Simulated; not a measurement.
Geometry optimisation: input, command and trajectory.

```yaml
crystal:
  lattice:
    - [-1.5050359606, 1.5050359606, 8.1467282617]
    - [1.5050359606, -1.5050359606, 8.1467282617]
    - [1.5050359606, 1.5050359606, -8.1467282617]
  atoms:
    - { symbol: B, position: [0.3438532998, 0.3438532998, 0.0] }
    - { symbol: B, position: [0.0938532998, 0.5938532998, 0.5] }
    - { symbol: B, position: [0.4061467002, 0.9061467002, 0.5] }
    - { symbol: B, position: [0.6561467002, 0.6561467002, 0.0] }
    - { symbol: W, position: [0.1973107378, 0.1973107378, 0.0] }
    - { symbol: W, position: [0.9473107378, 0.4473107378, 0.5] }
    - { symbol: W, position: [0.5526892622, 0.0526892622, 0.5] }
    - { symbol: W, position: [0.8026892622, 0.8026892622, 0.0] }
basis:
  ecutwfc: 420
kpoints:
  mp_grid: { grid: [16, 16, 16] }
hamiltonian:
  xc: pbe
scf:
  occupations: { method: gaussian, width: 0.1 }
output:
  forces: true
  stress: true
  eigenvalues: true
relax:
  adjacent_minimum: "off"
  f_tol: 0.01
  max_steps: 30
  cell: { stress_tol: 0.1, fix: [volume] }
```

```bash
dft run input.yaml --threads 2 --pin off --max-ram 5120MiB --backend cpu --events-out ev --progress --plain --runs-dir out
```

These are results of DFT PBE, scalar-relativistic, plane waves, PAW, not measurements.

The volume is held at 0.88 times that of the relaxed cell.

Of 4 frames 3 are shown, positions in Å and forces in eV/Å; the SCF threshold varies from step to step. Steps run on the plane waves of an earlier cell, with a Pulay correction in the pressure. The basis is chosen afresh for the last frame, the zero of the energies, and at times for earlier ones too; energy and pressure step there, also at an unchanged geometry.

```xyz
8
Lattice="-1.5050 1.5050 8.1467 1.5050 -1.5050 8.1467 1.5050 1.5050 -8.1467" Properties=species:S:1:pos:R:3:forces:R:3 pbc="T T T" step=1 free_energy_over_end_meV_per_atom=0.05 pressure_GPa=57.04
B     0.0000    0.0000    5.6026    0.0000    0.0000   -0.0215
B     1.5050    0.0000    1.5292    0.0000    0.0000   -0.0215
B     1.5050    0.0000    6.6175    0.0000    0.0000    0.0215
B     0.0000    0.0000   10.6909    0.0000    0.0000    0.0215
W     0.0000    0.0000    3.2149    0.0000    0.0000    0.0983
W     0.0000    1.5050    7.2882    0.0000    0.0000    0.0983
W     0.0000    1.5050    0.8585    0.0000    0.0000   -0.0983
W     0.0000    0.0000   13.0786    0.0000    0.0000   -0.0983
8
Lattice="-1.5045 1.5045 8.1530 1.5045 -1.5045 8.1530 1.5045 1.5045 -8.1530" Properties=species:S:1:pos:R:3:forces:R:3 pbc="T T T" step=2 free_energy_over_end_meV_per_atom=0.04 pressure_GPa=56.95
B     0.0000    0.0000    5.6070    0.0000    0.0000    0.0077
B     1.5045    0.0000    1.5305    0.0000    0.0000    0.0077
B     1.5045    0.0000    6.6224    0.0000    0.0000   -0.0077
B     0.0000    0.0000   10.6989    0.0000    0.0000   -0.0077
W     0.0000    0.0000    3.2209    0.0000    0.0000   -0.0834
W     0.0000    1.5045    7.2973    0.0000    0.0000   -0.0834
W     0.0000    1.5045    0.8556    0.0000    0.0000    0.0834
W     0.0000    0.0000   13.0850    0.0000    0.0000    0.0834
8
Lattice="-1.5047 1.5047 8.1501 1.5047 -1.5047 8.1501 1.5047 1.5047 -8.1501" Properties=species:S:1:pos:R:3:forces:R:3 pbc="T T T" step=4 free_energy_over_end_meV_per_atom=0.00 pressure_GPa=56.99
B     0.0000    0.0000    5.6049    0.0000    0.0000   -0.0040
B     1.5047    0.0000    1.5298    0.0000    0.0000   -0.0040
B     1.5047    0.0000    6.6203    0.0000    0.0000    0.0040
B     0.0000    0.0000   10.6954    0.0000    0.0000    0.0040
W     0.0000    0.0000    3.2181    0.0000    0.0000    0.0000
W     0.0000    1.5047    7.2932    0.0000    0.0000    0.0000
W     0.0000    1.5047    0.8569    0.0000    0.0000    0.0000
W     0.0000    0.0000   13.0821    0.0000    0.0000    0.0000
```

It took 88 s on 2 threads of Arm Neoverse V2 (shared host), peak memory 0.97 GiB.

Spin–orbit coupling is left out, which can shift energies with elements as heavy as these.